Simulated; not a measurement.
Runs of the program on SiC (Moissanite 3C). Symmetry: F-43m, No. 216, cubic system. Conventional cell: a = 4.358 Å, b = 4.358 Å, c = 4.358 Å, α = 90.00°, β = 90.00°, γ = 90.00°. Si (site symmetry -43m) has 4 C at 1.89 Å as nearest neighbours. C (site symmetry -43m) has 4 Si at 1.89 Å as nearest neighbours.

| task | level | cell | k mesh | cutoff (eV) | smearing | basis error allowed | mesh quality | gap on the mesh (eV) | pressure (GPa) |
| --- | --- | --- | --- | --- | --- | --- | --- | --- | --- |
| single point | PBE | as given | 10 × 10 × 10 | 349 | gaussian 0.015 eV | 0.001 eV/atom | not flagged | 1.36 | 3.3 |
| single point | PBE | as given | 10 × 10 × 10 | 349 | gaussian 0.029 eV | 0.001 eV/atom | not flagged | 1.36 | 3.3 |
| single point | PBE | as given | 10 × 10 × 10 | 349 | gaussian 0.014 eV | 0.001 eV/atom | not flagged | 1.36 | 3.3 |
| phonons | LDA | as given | 7 × 7 × 7 | 375 | fermi-dirac 0.05 eV | 0.001 eV/atom | not flagged | (a) | - |
| band structure | BLYP | as given | 10 × 10 × 10 | 350 | fermi-dirac 0.05 eV | 0.001 eV/atom | not flagged | (b) | 7.9 |
| single point | PBE | as given | 4 × 4 × 4 | 318 | fermi-dirac 0.06 eV | 0.002 eV/atom | coarse | 1.31 | 3.7 |
| relaxation of cell and atoms | revPBE+D4 | relaxed | 10 × 10 × 10 | - | fermi-dirac 0.05 eV | 0.001 eV/atom | not flagged | 1.35 | 0.0 |

Alike in all rows: potentials or basis all-electron LAPW, scalar-relativistic; no spin polarisation.

Estimate the missing entries.

(a) 1.55; (b) 1.70.

Caveats: some runs use coarse meshes; an odd mesh through Γ misses points on the zone boundary, where band edges often lie (some runs).

Wall times: PBE single point (4 runs, 2 atoms), 1.8 to 7.9 s each; BLYP band structure (2 atoms), 11 s; revPBE+D4 cell relaxation (2 atoms), 19 s; LDA phonon run, 20 s. They ran on one thread of Arm Neoverse V1. Launch command: `dft run input.yaml --threads 1 --pin off --max-ram 3072MiB --backend cpu --events-out ev --progress --plain --runs-dir out`. Each time covers all that its run computed. The hosts were shared with other jobs. The program was a development build.
